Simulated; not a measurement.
# NbB2: equation of state with r2SCAN

Crystal: NbB2.

```
CELL_PARAMETERS angstrom
3.08600 0.00000 0.00000
-1.54300 2.67255 0.00000
0.00000 0.00000 3.30600
ATOMIC_POSITIONS crystal
Nb 0.00000 0.00000 0.00000
B 0.66667 0.33333 0.50000
B 0.33333 0.66667 0.50000
```

* Program: an electronic-structure code
* Task: equation of state
* Functional: r2SCAN
* Potentials or basis: built-in PAW
* Cutoff: 500 eV
* Density cutoff: 2000 eV
* k mesh: 10 × 10 × 8
* Occupations: fermi-dirac, width 0.05 eV
* Spin: no spin polarisation

- Equilibrium volume: 9.23 Å³/atom
- Bulk modulus at fixed shape and positions: 297 GPa
- Pressure derivative of the bulk modulus: 4.0

Energy against volume, from the lowest point:
```tsv
volume (Å³/atom)	energy (meV/atom)
8.543	53.92
8.725	28.14
8.907	11.09
9.089	1.96
9.271	0.00
9.452	4.55
9.634	14.98
```

All runs of the series together: 17 s on 2 threads of Arm Neoverse V1 (shared host).

Caveat: the cell was scaled at fixed shape and fractional positions, which overstates the stiffness of a crystal with free parameters, most of all of layers and chains; the PAW data sets were made with another functional, which shifts forces and pressure a little.
